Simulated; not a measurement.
# LiMoO2 (R-3m): reference runs

How does LiMoO2 come out in PBE? The cell is run as given and disturbed.

All numbers are computed with an electronic-structure code; they aren't measurements. Logs are shortened: lines on timing, memory, paths and dates and some standing lists are left out, and cuts for length are marked.

## Step 1: The structure

Symmetry: R-3m, No. 166, trigonal system. The conventional cell has a = 2.769 Å, b = 2.769 Å, c = 16.050 Å, α = 90.00°, β = 90.00°, γ = 120.00°. Around Mo (site symmetry -3m) lie 6 O at 2.12 Å. O (site symmetry 3m) has 3 Li at 2.05 Å and 3 Mo at 2.12 Å as nearest neighbours. Li (site symmetry -3m) is surrounded by 6 O at 2.05 Å.

The cell comes from a database or a generator and needn't be the stable form of this composition.

## Step 2: Single point, PBE

Input file input.yaml:

```yaml
crystal:
  lattice:
    - [1.3846350788, 0.7994194355, 5.349834149]
    - [-1.3846350788, 0.7994194355, 5.349834149]
    - [0.0, -1.598838871, 5.349834149]
  atoms:
    - { symbol: Mo, position: [0.0, 0.0, 0.0] }
    - { symbol: O, position: [0.75360679, 0.75360679, 0.75360679] }
    - { symbol: O, position: [0.24639321, 0.24639321, 0.24639321] }
    - { symbol: Li, position: [0.5, 0.5, 0.5] }
hamiltonian:
  xc: pbe
  pseudopotentials: { kind: paw }
kpoints:
  mp_grid: { grid: [11, 11, 11] }
scf:
  occupations: { method: fermi_dirac, width: 0.05 }
output:
  forces: true
  stress: true
  eigenvalues: true
```

Potentials or basis: built-in PAW.

Launch:

```console
dft run input.yaml --threads 2 --pin off --max-ram 5120MiB --backend cpu --events-out ev --progress --plain --runs-dir out
```

The program printed:

```text
Warning: RAYON_NUM_THREADS=2 ignored (pool sized by the plan → 2); use --threads N
basis.fft_grid_basis auto: the FFT boxes are laid along the combinations [[1, 0, -1], [0, 1, -1], [0, 0, 1]] of the cell's own vectors, 2.769, 2.769 and 5.584 Å long. The dense box has 20×20×40 points. Along the cell's own vectors, as sized, it would have 40×40×40, 4.00 times as many. Of the 12 symmetry operations that the crystal satisfies within crystal.symmetry.tolerance (time reversal apart; of a slab, those that keep its plane) the dense box along the cell's own vectors carries 12, and the one as laid loses 8 of those. basis.fft_grid_basis: typed keeps the cell's own vectors: state it where this run's energies or levels are differenced outside the engine with another run's, or held beside a run that keeps those vectors.
Engine: dft, x86_64-unknown-linux-gnu
Pseudopotentials: kind: paw
Pseudopotential: Mo, paw, valence charge 14, recommended cutoff 420 eV (normal), Mo.paw
Pseudopotential: O, paw, valence charge 6, recommended cutoff 420 eV (normal), O.paw
Pseudopotential: Li, paw, valence charge 3, recommended cutoff 420 eV (normal), Li.paw
Functional definition: PBE
  parameter kappa = 0.804
  parameter beta = 0.06672455060314922
  exchange = pbe_x(kappa = kappa, mu = beta*pi^2/3)
  correlation = pbe_c(beta = beta)
Crystal: 4 atoms, lattice volume = 35.531 Å³
Basis set: ecut = 420 eV, 707 PW (Γ), FFT grids on a1−a3, a2−a3, a3, exchange–correlation on 40×40×80 points (8 copies of the dense FFT grid, shifted against one another)
Bands: 19, of which v1, the nominal top of the filled ones, is band 15 counted from 1 (14 counted from 0)
Symmetry: 12 space group operations
Space group: R-3m (ITA 166), of the structure as read, at distance tolerance 3.3e-5 Å
k-points: 146 of 1331
Non-local potential: Mo, projectors of the file, l = 0: 3, l = 1: 2, l = 2: 2, l = 3: 1
Non-local potential: O, projectors of the file, l = 0: 2, l = 1: 2, l = 2: 1
Non-local potential: Li, projectors of the file, l = 0: 3, l = 1: 2, l = 2: 1
PAW form: soft (Blöchl's): semilocal exchange-correlation on the pseudo side does not see the compensation charge
PAW one-centre angular grid: Mo, 590 points (default); XC on 64 Gauss nodes
PAW one-centre angular grid: O, 110 points (default); XC on 64 Gauss nodes
PAW one-centre angular grid: Li, 110 points (default); XC on 64 Gauss nodes
Initial density: superposition of atomic densities (neutral atoms: chi_scale 0, normalization atom), corrected by the library's trained network
Initial wavefunctions: pseudopotential atomic-orbital guess
Functional: x = pbe(κ = 0.804, μ = 0.2195149727645171), c = pbe(β = 0.06672455060314922)
SCF iter   1: F=—  HF=-6298.017331 eV  |F-HF|=—  |Δ(HF+E_count)|=         —  Δρ=1.36e-2  dr2=1.14e-1  ethr=1.77e-3  ⟨swp⟩=5.8  Hψ=13618  notcnv=0
preconditioner: auto → none  [insulator: Δε(μ)=0.152 eV  Ē_g=11.612 eV  σ=0.050 eV  W_gap=0.60  n_scr=4 (ndim 8)  ℏωp=27.2 eV  f_vac=0.000  D(μ)=0.71/eV (n_scr^D=2)  ε∞_Penn≈6.5]
SCF iter   2: F=—  HF=-6297.995353 eV  |F-HF|=—  |Δ(HF+E_count)|=   2.20e-2  Δρ=5.57e-3  dr2=1.20e-2  ethr=3.93e-4  ⟨swp⟩=2.0  Hψ=4519  notcnv=0  defer=30
SCF iter   3: F=—  HF=-6297.993780 eV  |F-HF|=—  |Δ(HF+E_count)|=   1.57e-3  Δρ=1.32e-3  dr2=4.18e-4  ethr=4.12e-5  ⟨swp⟩=2.5  Hψ=4111  notcnv=0  defer=30
SCF iter   4: F=—  HF=-6297.993756 eV  |F-HF|=—  |Δ(HF+E_count)|=   2.42e-5  Δρ=4.49e-4  dr2=2.39e-5  ethr=1.44e-6  ⟨swp⟩=2.0  Hψ=3833  notcnv=0  defer=30
SCF iter   5: F=—  HF=-6297.993754 eV  |F-HF|=—  |Δ(HF+E_count)|=   2.07e-6  Δρ=4.64e-5  dr2=3.37e-7  ethr=8.23e-8  ⟨swp⟩=2.4  Hψ=4388  notcnv=0  defer=30
SCF iter   6: F=-6297.993754 eV  HF=-6297.993754 eV  |F-HF|=1.83e-8  |Δ(HF+E_count)|=   2.10e-7  Δρ=9.58e-6  dr2=1.02e-8  ethr=3.45e-10  ⟨swp⟩=6.0  Hψ=12250  notcnv=0
SCF 1 converged in 6 iterations: F = -6297.993754 eV  dr2 = 1.02e-8
SCF converged after 6 iterations
Free energy (F): -6297.993754 eV
Harris-Foulkes:  -6297.993754 eV  (|F-HF|=1.83e-8)
Internal energy: -6297.986700 eV  (E = F + TS)
E sigma→0 (E₀):  -6297.990227 eV
Entropy (-TS):   -0.007054 eV (-1.764 meV/atom)
Fermi energy:    14.278721 eV
--- Per-component energies (eV) ---
  E_band       = -165.620645
  E_kinetic    = 818.417925
  E_local      = -1815.743439  (includes V_loc(G=0)·N_el)
  E_nonlocal   = 205.563089
  E_hartree    = 643.842819
  E_xc         = -343.703200
  E_vxc        = -433.832700  (∫ρ·V_xc dr)
  E_paw        = -3538.307090  (= ΣΔE_a)
  E_vpaw       = -227.715431  (= ΣTr[D̂ρ^β])
  E_aug_tail   = 0.004944  (compensation charges beyond the density's cutoff)
  E_ewald      = -2268.061749
  E_smearing   = -0.007054  (= −TS)
  E_closure    = 0.000000  (closes the sum)
  Σ components = -6297.993754   (vs F -6297.993754, Δ=0.00e0)
--- Forces (eV/Å), atoms counted from 1 ---
  atom   1  Mo     0.00000000     0.00000000     0.00000000
  atom   2  O     -0.00000000    -0.00000000    -0.00224905
  atom   3  O     -0.00000000     0.00000000     0.00224905
  atom   4  Li     0.00000000     0.00000000    -0.00000000
  max |Σ_I F_I| component: 9.25e-18 eV/Å
--- Stress (GPa, compression-positive) ---
        4.752589       0.000000       0.000000
        0.000000       4.752589      -0.000000
       -0.000000      -0.000000       3.813475
  P = ⅓ Tr σ = 4.4396 GPa (44.396 kbar)
--- Band table (eV; the first three rows and the last of 146) ---
  k-point 0: bands = ["-47.8458", "-30.9432", "-22.0631", "-21.2760", "-21.2760", "-6.0973", "-4.9637", "6.1558", "9.1804", "9.1804", "10.2604", "11.3872", "11.3872", "12.4659", "13.7559", "13.7559", "17.0583", "17.0583", "18.5829"]
  k-point 1: bands = ["-47.8300", "-30.9396", "-22.0390", "-21.3891", "-21.2999", "-5.9877", "-4.9735", "6.3642", "8.7357", "9.2497", "10.4748", "10.8120", "11.1918", "12.5774", "13.6613", "13.9864", "16.9339", "17.1237", "18.9927"]
  k-point 2: bands = ["-47.7873", "-30.9301", "-21.9742", "-21.6847", "-21.3637", "-5.7015", "-4.9914", "6.8348", "8.1945", "9.3381", "9.5143", "10.4452", "10.8697", "12.5386", "13.7796", "14.5478", "16.9516", "17.2946", "19.9602"]
  k-point 145: bands = ["-47.8300", "-30.9399", "-22.0384", "-21.3891", "-21.2999", "-5.8121", "-5.1856", "7.1432", "8.1586", "9.2986", "9.6918", "10.6933", "11.1087", "13.1687", "13.7256", "14.0008", "16.8888", "17.1370", "19.5180"]
```

Wall time 3.5 s (2 threads of Intel Xeon at 2.70GHz, shared host); peak memory 0.4 GiB.

Results:

```yaml
Free_energy: -6297.9938 eV
Pressure: 4.4 GPa
Band_gap_on_the_k_mesh: none (metal or under the smearing width)
```

Forces on the atoms (eV/Å):
```
Mo   0.000  0.000  0.000
O    0.000  0.000 -0.002
O    0.000  0.000  0.002
Li   0.000  0.000  0.000
```

Caveat: the pressure holds a Pulay correction of +0.7 GPa for the finite cutoff; an odd number of electrons without spin polarisation forces a metal; a magnetic or distorted state may lie lower.

## Step 3: Single point, PBE (atoms moved at random, drawn with an rms of 0.05 Å)

Input file input.yaml:

```yaml
crystal:
  lattice:
    - [1.3846350788, 0.7994194355, 5.349834149]
    - [-1.3846350788, 0.7994194355, 5.349834149]
    - [0.0, -1.598838871, 5.349834149]
  atoms:
    - { symbol: Mo, position: [0.023077, -0.011276, -0.005482] }
    - { symbol: O, position: [0.742677, 0.758008, 0.768436] }
    - { symbol: O, position: [0.263073, 0.243147, 0.235917] }
    - { symbol: Li, position: [0.453655, 0.529783, 0.519441] }
hamiltonian:
  xc: pbe
  pseudopotentials: { kind: paw }
kpoints:
  mp_grid: { grid: [11, 11, 11] }
scf:
  occupations: { method: fermi_dirac, width: 0.05 }
output:
  forces: true
  stress: true
  eigenvalues: true
```

Potentials or basis: built-in PAW.

Launch:

```console
dft run input.yaml --threads 2 --pin off --max-ram 5120MiB --backend cpu --events-out ev --progress --plain --runs-dir out
```

The program printed:

```text
Warning: RAYON_NUM_THREADS=2 ignored (pool sized by the plan → 2); use --threads N
basis.fft_grid_basis auto: the FFT boxes are laid along the combinations [[1, 0, -1], [0, 1, -1], [0, 0, 1]] of the cell's own vectors, 2.769, 2.769 and 5.584 Å long. The dense box has 20×20×40 points. Along the cell's own vectors, as sized, it would have 40×40×40, 4.00 times as many. basis.fft_grid_basis: typed keeps the cell's own vectors: state it where this run's energies or levels are differenced outside the engine with another run's, or held beside a run that keeps those vectors.
Engine: dft, x86_64-unknown-linux-gnu
Pseudopotentials: kind: paw
Pseudopotential: Mo, paw, valence charge 14, recommended cutoff 420 eV (normal), Mo.paw
Pseudopotential: O, paw, valence charge 6, recommended cutoff 420 eV (normal), O.paw
Pseudopotential: Li, paw, valence charge 3, recommended cutoff 420 eV (normal), Li.paw
Functional definition: PBE
  parameter kappa = 0.804
  parameter beta = 0.06672455060314922
  exchange = pbe_x(kappa = kappa, mu = beta*pi^2/3)
  correlation = pbe_c(beta = beta)
Crystal: 4 atoms, lattice volume = 35.531 Å³
Basis set: ecut = 420 eV, 707 PW (Γ), FFT grids on a1−a3, a2−a3, a3, exchange–correlation on 40×40×80 points (8 copies of the dense FFT grid, shifted against one another)
Bands: 19, of which v1, the nominal top of the filled ones, is band 15 counted from 1 (14 counted from 0)
Symmetry: 1 space group operations
Space group: P1 (ITA 1), of the structure as read, at distance tolerance 3.3e-5 Å
k-points: 666 of 1331 (time reversal used)
Non-local potential: Mo, projectors of the file, l = 0: 3, l = 1: 2, l = 2: 2, l = 3: 1
Non-local potential: O, projectors of the file, l = 0: 2, l = 1: 2, l = 2: 1
Non-local potential: Li, projectors of the file, l = 0: 3, l = 1: 2, l = 2: 1
PAW form: soft (Blöchl's): semilocal exchange-correlation on the pseudo side does not see the compensation charge
PAW one-centre angular grid: Mo, 590 points (default); XC on 64 Gauss nodes
PAW one-centre angular grid: O, 110 points (default); XC on 64 Gauss nodes
PAW one-centre angular grid: Li, 110 points (default); XC on 64 Gauss nodes
Initial density: superposition of atomic densities (neutral atoms: chi_scale 0, normalization atom), corrected by the library's trained network
Initial wavefunctions: pseudopotential atomic-orbital guess
Functional: x = pbe(κ = 0.804, μ = 0.2195149727645171), c = pbe(β = 0.06672455060314922)
SCF iter   1: F=—  HF=-6297.966969 eV  |F-HF|=—  |Δ(HF+E_count)|=         —  Δρ=1.37e-2  dr2=1.16e-1  ethr=1.77e-3  ⟨swp⟩=5.8  Hψ=61668  notcnv=0
preconditioner: auto → none  [metal: Δε(μ)=0.005 eV  Ē_g=11.527 eV  σ=0.050 eV  W_gap=0.03  n_scr=4 (ndim 8)  ℏωp=27.2 eV  f_vac=0.000  D(μ)=0.85/eV (n_scr^D=2)  sad-step TF]
SCF iter   2: F=—  HF=-6297.960273 eV  |F-HF|=—  |Δ(HF+E_count)|=   6.70e-3  Δρ=1.04e-2  dr2=8.51e-2  ethr=3.99e-4  ⟨swp⟩=1.0  Hψ=18000  notcnv=0
SCF iter   3: F=—  HF=-6297.943445 eV  |F-HF|=—  |Δ(HF+E_count)|=   1.68e-2  Δρ=1.80e-3  dr2=6.41e-4  ethr=2.94e-4  ⟨swp⟩=2.4  Hψ=18699  notcnv=0
SCF iter   4: F=—  HF=-6297.943356 eV  |F-HF|=—  |Δ(HF+E_count)|=   8.85e-5  Δρ=5.25e-4  dr2=8.81e-5  ethr=2.21e-6  ⟨swp⟩=2.2  Hψ=20044  notcnv=0
SCF iter   5: F=—  HF=-6297.943370 eV  |F-HF|=—  |Δ(HF+E_count)|=   1.42e-5  Δρ=2.07e-4  dr2=1.17e-5  ethr=3.04e-7  ⟨swp⟩=2.0  Hψ=17553  notcnv=0
SCF iter   6: F=-6297.943368 eV  HF=-6297.943368 eV  |F-HF|=7.78e-8  |Δ(HF+E_count)|=   2.74e-6  Δρ=2.44e-5  dr2=9.61e-8  ethr=3.45e-10  ⟨swp⟩=5.1  Hψ=62768  notcnv=0
SCF 1 converged in 6 iterations: F = -6297.943368 eV  dr2 = 9.61e-8
SCF converged after 6 iterations
Free energy (F): -6297.943368 eV
Harris-Foulkes:  -6297.943368 eV  (|F-HF|=7.78e-8)
Internal energy: -6297.935464 eV  (E = F + TS)
E sigma→0 (E₀):  -6297.939416 eV
Entropy (-TS):   -0.007904 eV (-1.976 meV/atom)
Fermi energy:    14.223965 eV
--- Per-component energies (eV) ---
  E_band       = -165.839922
  E_kinetic    = 817.969850
  E_local      = -1797.453669  (includes V_loc(G=0)·N_el)
  E_nonlocal   = 205.530517
  E_hartree    = 634.700874
  E_xc         = -343.591269
  E_vxc        = -433.677917  (∫ρ·V_xc dr)
  E_paw        = -3538.229318  (= ΣΔE_a)
  E_vpaw       = -227.614230  (= ΣTr[D̂ρ^β])
  E_aug_tail   = 0.004920  (compensation charges beyond the density's cutoff)
  E_ewald      = -2276.867369
  E_smearing   = -0.007904  (= −TS)
  E_closure    = -0.000000  (closes the sum)
  Σ components = -6297.943368   (vs F -6297.943368, Δ=0.00e0)
--- Forces (eV/Å), atoms counted from 1 ---
  atom   1  Mo    -0.66689247    -0.28231794    -0.31247070
  atom   2  O      0.48480954     0.37859915    -0.21220187
  atom   3  O     -0.01625998    -0.17685993     0.45839776
  atom   4  Li     0.19835449     0.08058850     0.06626601
  max |Σ_I F_I| component: 1.16e-5 eV/Å
--- Stress (GPa, compression-positive) ---
        5.584564       1.300256       2.879027
        1.300257       2.909914       2.979335
        2.879026       2.979336       1.953894
  P = ⅓ Tr σ = 3.4828 GPa (34.828 kbar)
--- Band table (eV; the first three rows and the last of 666) ---
  k-point 0: bands = ["-47.9028", "-30.8711", "-22.1170", "-21.3362", "-21.3170", "-6.0809", "-4.9649", "6.1744", "9.1915", "9.2836", "10.3061", "11.3742", "11.3863", "12.3638", "13.6073", "13.8482", "16.7577", "17.0894", "18.5668"]
  k-point 1: bands = ["-47.8871", "-30.8675", "-22.0937", "-21.4317", "-21.3568", "-5.9764", "-4.9675", "6.3768", "8.8206", "9.2695", "10.4931", "10.8220", "11.2113", "12.4753", "13.6439", "13.9216", "16.6818", "17.1480", "18.9435"]
  k-point 2: bands = ["-47.8448", "-30.8578", "-22.0312", "-21.7228", "-21.4206", "-5.7058", "-4.9639", "6.8266", "8.2786", "9.3110", "9.5458", "10.4482", "10.9102", "12.4984", "13.7393", "14.4350", "16.7488", "17.3050", "19.8566"]
  k-point 665: bands = ["-47.7047", "-30.8271", "-22.6347", "-21.8123", "-21.6052", "-5.3274", "-4.4121", "6.2032", "6.9898", "8.4405", "8.9343", "9.9328", "10.8010", "11.2636", "16.8432", "16.8878", "17.4419", "17.7135", "21.6194"]
```

It took 19 s on 2 threads of Intel Xeon at 2.70GHz, shared host; peak memory 0.73 GiB.

What came out:

| Quantity | Value |
| --- | --- |
| Free energy | -6297.9434 eV |
| Pressure | 3.5 GPa |
| Largest force | 0.789 eV/Å |
| Band gap on the k mesh | none (metal or under the smearing width) |

Forces in eV/Å, atoms in the order of the input:
```
Mo  -0.667 -0.282 -0.312
O    0.485  0.379 -0.212
O   -0.016 -0.177  0.458
Li   0.198  0.081  0.066
```

Caveat: the pressure holds a Pulay correction of +0.7 GPa for the finite cutoff; an odd number of electrons without spin polarisation forces a metal; a magnetic or distorted state may lie lower.
